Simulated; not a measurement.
# In2Au: the change of formation energy and pressure with volume per atom

All results are calculated. Plane-wave density functional theory, PAW datasets, Gaussian smearing 0.05 eV: one cell in which all forces lie under 0.002 eV/angstrom; stress (xx yy zz yz xz xy) and pressure positive in compression; site moments are of spin alone; formation energy from the elements run alike, uncorrected.

Cell of the first row (space group Fm-3m, No. 225):
```
cell vectors (Å)
   0.0000     3.2381     3.2381
   3.2381     0.0000     3.2381
   3.2381     3.2381     0.0000
atoms (fractions of the cell vectors)
In  0.25000  0.25000  0.25000
In  0.75000  0.75000  0.75000
Au  0.00000  0.00000  0.00000
```

Settings of every row: paw set soft_2; functional r2SCAN; spin treatment none; moment partition spheres; spin axis none; wave cutoff 500 eV; k mesh 10x10x10; SCF start atoms; lower state search light; symmetry use detected.

Atom first moment, atom hubbard u: 0 on all atoms.

Limits: formation energy without spin-orbit coupling on heavy elements.

```
row  volume per atom (Å³)  formation energy (eV per atom)  pressure (GPa)
  1                22.634                         -0.3019           3.250
  2                23.106                               ?               ?
  3                23.444                         -0.3108           0.378
  4                23.577                         -0.3109          -0.025
  5                24.049                         -0.3089          -1.280
  6                24.478                         -0.3041          -2.276
  7                24.489                          -0.304          -2.298
  8                 24.52                         -0.3035          -2.359
  9                25.025                         -0.2948          -3.282
 10                25.042                         -0.2944          -3.311
 11                25.228                         -0.2904          -3.646
```

Question: what formation energy and pressure should row 2 give?

Worked fit of formation energy. Take u = (V_r/V)^(2/3) − 1 with V_r = 24.483 Å³ an atom, which is twice the finite (Eulerian) strain; such expansions in the strain, on which the Birch-Murnaghan equation of state is built, carry the rest volume and the bulk modulus. The shown rows have u = 0.05375, 0.02933, 0.02546, 0.012, 0.00014, -0.00016, -0.00101, -0.01449, -0.01494, -0.01979. Least squares give formation energy = −0.30406 − 0.5162 × u + 9.121 × u² + 22.87 × u³ eV per atom; a parabola predicts inner rows, each left out in turn, worse (root mean square 0.00028 against 4.3e-05 eV per atom). The rows lie off it by 0.0000, 0.0000, 0.0000, 0.0000, 0.0000, 0.0000, 0.0000, -0.0001, 0.0000, 0.0000. The withheld row has u = 0.03935, so the fit gives −0.30406 − 0.5162 × (0.03935) + 9.121 × (0.03935)² + 22.87 × (0.03935)³ = -0.3089 eV per atom.

The calculation gave -0.3088 eV per atom. The fit lies 0.0001 eV per atom (0.49 % of the column's range) below it, one unit of the last digit.

Worked fit of pressure. Take u = (V_r/V)^(2/3) − 1 with V_r = 24.483 Å³ an atom, which is twice the finite (Eulerian) strain; such expansions in the strain, on which the Birch-Murnaghan equation of state is built, carry the rest volume and the bulk modulus. The shown rows have u = 0.05375, 0.02933, 0.02546, 0.012, 0.00014, -0.00016, -0.00101, -0.01449, -0.01494, -0.01979. Least squares give pressure = −2.2845 + 76.934 × u + 482.23 × u² GPa; a straight line predicts inner rows, each left out in turn, worse (root mean square 0.22 against 0.014 GPa). The rows lie off it by 0.006, -0.009, -0.012, 0.012, -0.002, -0.001, 0.003, 0.016, 0.015, -0.028 (root mean square 0.013 GPa). The pressure vanishes at u = 0.0256, or V = 23.57 Å³ an atom, and there the bulk modulus at fixed shape and fractions is B = −V dP/dV = (2/3)(1 + u) dP/du = 69.5 GPa. The withheld row has u = 0.03935, so the fit gives −2.2845 + 76.934 × (0.03935) + 482.23 × (0.03935)² = 1.490 GPa.

The calculation gave 1.533 GPa. The fit lies 0.043 GPa (2.8 % of the value, 0.62 % of the column's range) below it; its largest miss of a shown row is 0.028 GPa.

Timing: 11 timed runs behind this (r2SCAN single point; inputs of 3 atoms) took 1.6 to 4.3 s of wall time each (median 3.5 s), on 4 threads of AMD EPYC 9R45 (Zen 5) or Arm Neoverse V2. Launch command: `dft run input.yaml --threads 4 --pin off --max-ram 7168MiB --backend cpu --events-out ev --progress --plain --runs-dir out`. The hosts were shared with other jobs. The program was a development build.
